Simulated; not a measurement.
**SnAs: pressure against volume**

An exercise on one series of results from a longer session: the logs are not shown, and one member is left open.

Computed with an electronic-structure code (DFT PBE, scalar-relativistic, unless a step's input says otherwise).

### The structure to begin with

The structure is cubic, space group Fm-3m (No. 225). The conventional cell has a = 5.754 Å, b = 5.754 Å, c = 5.754 Å, α = 90.00°, β = 90.00°, γ = 90.00°. Around Sn (site symmetry m-3m) lie 6 As at 2.88 Å. As (site symmetry m-3m) has 6 Sn at 2.88 Å as nearest neighbours.

As a file:

```
CELL_PARAMETERS angstrom
0.00000 2.87687 2.87687
2.87687 0.00000 2.87687
2.87687 2.87687 0.00000
ATOMIC_POSITIONS crystal
Sn 0.50000 0.50000 0.50000
As 0.00000 0.00000 0.00000
```

The cell is one relaxed in the Materials Project, used as it stands.

Atoms are numbered in the order of the input: Sn1, As2.

Set-up of the first run:

The input, input.yaml:

```yaml
crystal:
  lattice:
    - [0.0, 2.8186423892, 2.8186423892]
    - [2.8186423892, 0.0, 2.8186423892]
    - [2.8186423892, 2.8186423892, 0.0]
  atoms:
    - { symbol: Sn, position: [0.5, 0.5, 0.5] }
    - { symbol: As, position: [0.0, 0.0, 0.0] }
kpoints:
  mp_grid: { grid: [11, 11, 11] }
scf:
  occupations: { method: fermi_dirac, width: 0.03 }
hamiltonian:
  xc: pbe
  pseudopotentials: { kind: all_electron, lapw: { basis_error: 0.001 } }
output:
  forces: true
  stress: true
  eigenvalues: true
```

Steps of the session up to this table: Volume × 0.9405, LAPW; Volume × 0.9405, PAW; Volume × 0.9405, crystal datasets; Volume × 0.98, LAPW; Volume × 0.98, PAW; Volume × 1.02, LAPW; Volume × 1.02, PAW; Volume × 1.06, LAPW; Volume × 1.06, PAW; Volume × 1.06, crystal datasets.

One of the session's tables, all rows but one given; the rest of the session is left out.

It belongs to the step «The equation of state». 

| method | volume (Å³/atom) | pressure (GPa) |
| --- | --- | --- |
| LAPW | 22.393 | 6.83 |
| LAPW | 23.334 | 3.27 |
| LAPW | 23.810 | 1.75 |
| LAPW | 24.286 | 0.39 |
| LAPW | 25.239 | -1.91 |
| PAW | 22.393 | ? |
| PAW | 23.334 | 3.27 |
| PAW | 23.810 | 1.75 |
| PAW | 24.286 | 0.39 |
| PAW | 25.239 | -1.91 |
| crystal datasets | 22.393 | 6.83 |
| crystal datasets | 23.810 | 1.75 |
| crystal datasets | 25.239 | -1.91 |

Q: Estimate the row for PAW, 22.393 from the others.

**Answer.** pressure (GPa): 6.84. In the column «pressure (GPa)» it is the highest.

Limits of these values: Warnings in the runs' records: gradients without spin orbit, crystal datasets made.

Timing: 13 timed runs behind this (inputs of 2 atoms) took 7.4 to 38 s of wall time each (median 21 s), on one thread (processor not recorded). The program was a development build.
